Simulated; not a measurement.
# Ga: relaxation of cell and atoms with BLYP

The system is Ga.

```
Ga
1.0
     2.77842    0.00000    0.00000
     0.00000    3.28161    0.00000
    -1.34343    0.00000    3.99027
Ga
2
Direct
  0.13460 0.75000 0.77017
  0.86540 0.25000 0.22983
```

This isn't the form of Ga at room conditions, which is orthorhombic.

```
Program             : unnamed code
Task                : relaxation of cell and atoms
Functional          : BLYP
Potentials or basis : built-in PAW
Cutoff              : 420 eV (not typed: the program's choice for these potentials)
k mesh              : 10 × 8 × 7
Occupations         : fermi-dirac, width 0.05 eV
Spin                : no spin polarisation
```

| Quantity | Value |
| --- | --- |
| Relaxed volume | 21.69 Å³/atom |
| Relaxed cell | a = 2.983 Å, b = 3.435 Å, c = 4.502 Å, α = 90.00°, β = 109.87°, γ = 90.00° |
| Space group after relaxing (to 0.05 Å) | P2_1/m (No. 11) |
| Energy gained by relaxing | 81.1 meV/atom |
| Ionic steps | 8 |
| Pressure after relaxing | 0.0 GPa |
| Band gap on the k mesh | none (metal or under the smearing width) |

Step by step:
```csv
step,energy change (eV),largest force (eV/Å),volume (Å³)
1,0.0000,0.1224,36.38
2,-0.1474,0.0181,41.47
3,-0.1585,0.0114,42.80
4,-0.1594,0.0007,43.24
5,-0.1594,0.0007,43.26
6,-0.1621,0.0006,43.26
7,-0.1621,0.0007,43.38
8,-0.1621,0.0007,43.38
```

Final structure:
```xyz
2
Lattice="2.9827 0.0000 -0.0307 0.0000 3.4348 0.0000 -1.4864 0.0000 4.2491" Properties=species:S:1:pos:R:3 pbc="T T T"
Ga   -0.7693    2.5761    3.2587
Ga    2.2657    0.8587    0.9596
```

Levels at points of the mesh, in eV from the Fermi level:
```csv
k point,band 9,band 10,band 11,band 12,band 13,band 14,band 15,band 16,band 17
"(0.00, 0.00, 0.00)",-14.77,-14.67,-10.07,-2.05,-1.55,2.02,5.97,7.60,8.52
"(0.00, -0.50, 0.00)",-14.73,-14.73,-6.94,-6.94,1.79,1.79,2.35,2.35,9.40
"(-0.50, 0.00, 0.00)",-14.70,-14.70,-6.05,-4.49,-1.19,-0.40,5.39,5.63,7.88
"(-0.50, -0.50, 0.00)",-14.70,-14.70,-3.14,-3.14,-1.25,-1.25,1.88,1.88,4.13
```

Wall time 24 s on 2 threads of Arm Neoverse V2 (shared host), peak memory 0.4 GiB.

Caveat: the volume moved by over 15 %; the plane-wave basis is chosen anew once the cell has moved, so the energies of steps on either side of that aren't comparable; the PAW data sets come from PBE, with cores solved anew for the run's functional, which leaves a small shift of forces and pressure.
